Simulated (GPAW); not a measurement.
Input of a GPAW 26.7.0 run:

run.py

```python
from ase.dft.bandgap import bandgap
from ase.io import write
from ase.spacegroup import crystal
from ase.units import GPa
from gpaw import GPAW, PW

# In 2b
# As 2b
atoms = crystal(['In', 'As'],
                basis=[[0.3333333333, 0.6666666667, 0.00058814],
                       [0.3333333333, 0.6666666667, 0.37491186]],
                spacegroup=186, setting=1,  # P6_3mc
                cellpar=[4.3113997, 4.3113997, 7.08878558, 90.0, 90.0, 120.0],
                primitive_cell=True)

calc = GPAW(mode=PW(450),
            xc='PBE',
            kpts={'size': (6, 6, 3), 'gamma': True},
            occupations={'name': 'fermi-dirac', 'width': 0.05},
            nbands=31,
            convergence={'density': 1e-05, 'energy': 1e-05},
            maxiter=80,
            txt='gpaw.txt')
atoms.calc = calc
energy = atoms.get_potential_energy()
forces = atoms.get_forces()
stress = atoms.get_stress()
calc.write('gs.gpw')
write('result.traj', atoms)
print(f'Energy: {energy:.6f} eV')
print('Forces (eV/A):')
print(forces.round(4))
print('Stress (GPa):', (stress / GPa).round(3))
print('Fermi level:', round(calc.get_fermi_level(), 4), 'eV')
print(f'Gap: {bandgap(calc)[0]:.4f} eV, direct: {bandgap(calc, direct=True)[0]:.4f} eV')
```

Potentials or basis: GPAW PAW data sets (gpaw-data 1.2.1), pw.

Command:

```bash
$ OMP_NUM_THREADS=1 python run.py
```

Problem. Estimate the band gap on the k mesh.

Solution. None (metal or under the smearing width).

Problem. Estimate the largest force.

Solution. 0.016 eV/Å.

Problem. Estimate the pressure.

Solution. 0.8 GPa.

Forces in eV/Å, atoms in the order of the input:
```
In   0.000  0.000  0.016
In   0.000  0.000  0.016
As   0.000  0.000 -0.016
As   0.000  0.000 -0.016
```

Caveat: the cutoff is short for stress and forces, so pressures can be off by a GPa or more; this crystal is a semiconductor, whose small gap the functional closes, so the metal is an error of the method.

Cost: the PBE single point behind this (4 atoms in its input) took 32 s on one thread of Arm Neoverse V1. The host was shared, so the time is rough.
